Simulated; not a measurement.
# ZnS: pressure and energy above lowest point against volume scale

Free energy against uniform scaling of the volume at fixed shape and fractions; periodic cell, basis, potentials, k mesh and filling as listed. The results are calculated, by an electronic-structure code.

The cell before it is scaled or strained (space group R3m, No. 160):
```
cell vectors (Å)
   1.9031     1.0987     9.3519
  -1.9031     1.0987     9.3519
   0.0000    -2.1975     9.3519
atoms (fractions of the cell vectors)
Zn  0.99997  0.99997  0.99997
Zn  0.22227  0.22227  0.22227
Zn  0.44461  0.44461  0.44461
S   0.08327  0.08327  0.08327
S   0.52784  0.52784  0.52784
S   0.30536  0.30536  0.30536
```

Settings of every row: functional PBEsol; dispersion none; accuracy low; potentials PAW; wave cutoff 489.8 eV; density cutoff 1959.2 eV; k mesh 6x6x6; k shift 0x0x0; occupations fermi dirac; smearing width 0.2 eV; spin none; SCF threshold exponent -8.

Limits: loose SCF threshold; stress loosely converged; the cell comes from a prototype or a list of computed structures and needn't be the stable phase.

```csv
row,volume scale,V (Å³/atom),pressure (GPa),energy above lowest point (meV/atom)
1,0.92,17.99,6.03,21.3
2,0.9467,18.513,3.21,6.4
3,0.9733,19.033,0.79,0
4,1,19.555,?,?
5,1.0267,20.077,-3.11,8.2
6,1.0533,20.597,-4.66,20.9
7,1.08,21.119,-6,38.3
```

Question: what pressure and energy above lowest point should row 4 give?

Worked fit of pressure. Take u = (V_r/V)^(2/3) − 1 with V_r = 19.555 Å³ an atom, which is twice the finite (Eulerian) strain; such expansions in the strain, on which the Birch-Murnaghan equation of state is built, carry the rest volume and the bulk modulus. The shown rows have u = 0.05719, 0.03718, 0.0182, -0.01741, -0.03402, -0.05. Least squares give pressure = −1.304 + 109.2 × u + 318.4 × u² + 255 × u³ GPa; a parabola predicts inner rows, each left out in turn, worse (root mean square 0.014 against 0.00099 GPa). All shown rows lie on it to the printed digit. The pressure vanishes at u = 0.0115, or V = 19.22 Å³ an atom, and there the bulk modulus at fixed shape and fractions is B = −V dP/dV = (2/3)(1 + u) dP/du = 78.7 GPa. Letting shape and atoms relax would as a rule lower it, by much in layered, chain or molecular crystals. The withheld row has u = 0, so the fit gives −1.304 + 109.2 × (0) + 318.4 × (0)² + 255 × (0)³ = -1.30 GPa.

The calculation gave -1.3 GPa. The fit meets it to the printed digit.

Worked fit of energy above lowest point. Take u = (V_r/V)^(2/3) − 1 with V_r = 19.555 Å³ an atom, which is twice the finite (Eulerian) strain; such expansions in the strain, on which the Birch-Murnaghan equation of state is built, carry the rest volume and the bulk modulus. The shown rows have u = 0.05719, 0.03718, 0.0182, -0.01741, -0.03402, -0.05. Least squares give energy above lowest point = 0.95 − 239 × u + 10277 × u² + 2217 × u³ meV/atom; a parabola predicts inner rows, each left out in turn, worse (root mean square 0.12 against 0.032 meV/atom). All shown rows lie on it to the printed digit. Its lowest point lies at u = 0.0116, or V = 19.22 Å³ an atom, and the curvature there gives the bulk modulus at fixed shape and fractions, B = (4/9)(1 + u)² E″(u)/V = 78.5 GPa. Letting shape and atoms relax would as a rule lower it, by much in layered, chain or molecular crystals. The withheld row has u = 0, so the fit gives 0.95 − 239 × (0) + 10277 × (0)² + 2217 × (0)³ = 0.9 meV/atom.

The calculation gave 0.9 meV/atom. The fit meets it to the printed digit.

Time and hardware: 7 timed runs behind this (inputs of 6 atoms) took 16 to 49 s of wall time each (median 25 s), on one thread of Intel Xeon at 2.3 GHz. The hosts were shared, and the program was a development build.
